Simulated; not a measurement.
# CsAuF₃: moving F off its site

CsAuF₃, Pm-3m, a = 4.561 Å. The structure is a Materials Project entry; whether it is the stable form wasn't checked. The program: PBE, PAW, 420 eV, Γ-centred 10×10×10 mesh on 5 atoms, Gaussian smearing 0.15 eV; no spin polarisation.

```xyz
5
Lattice="4.5606 0.0000 0.0000 0.0000 4.5606 0.0000 0.0000 0.0000 4.5606" Properties=species:S:1:pos:R:3 pbc="T T T"
Cs    2.2803    2.2803    2.2803
Au    0.0000    0.0000    0.0000
F     0.0000    0.0000    2.2803
F     2.2803    0.0000    0.0000
F     0.0000    2.2803    0.0000
```

Atom 3 (F) moves by x along the unit vector (0.000, 1.000, 0.000), with its periodic images; all else is held. y is the free energy of the cell over the start, F the force along the path summed over the moved atoms. Symmetry makes y even in x.

| x (Å) | y (meV) | F (eV/Å) |
| --- | --- | --- |
| -0.200 | ? | ? |
| -0.100 | 9.00 | 0.18 |
| 0.000 | 0.00 | 0.00 |
| 0.050 | 2.25 | -0.09 |
| 0.150 | 20.24 | -0.27 |
| 0.175 | 27.54 | -0.31 |

Problem. Fit y = c2 x² + c4 x⁴ to the energies of the other rows, give the force constant, and predict energy and force of the missing row.

Solution. Least squares on the rows shown. y = 900.34 x² − 34.921 x⁴. The force constant is 2 c2 = 1.80 eV/Å² (for all images moving together, not for a lone atom). The force −dy/dx at the missing row is 0.36 eV/Å (computed 0.36). At x = -0.200 the fit asked for gives 35.96 meV. The run gave 35.95 meV, so the fit is 0.01 meV too high, a small miss on the scale of the series.

The cell has an odd number of electrons and ran without spin polarisation, so a magnetic or disproportionated state may lie lower. Spin–orbit coupling is left out, which can shift energies with elements as heavy as these.

Symmetry holds off the tilts and polar distortions that many cubic perovskites undergo.

Cost: 6 runs of about 4.3 core-minutes in all, on Arm Neoverse V1 (shared hosts).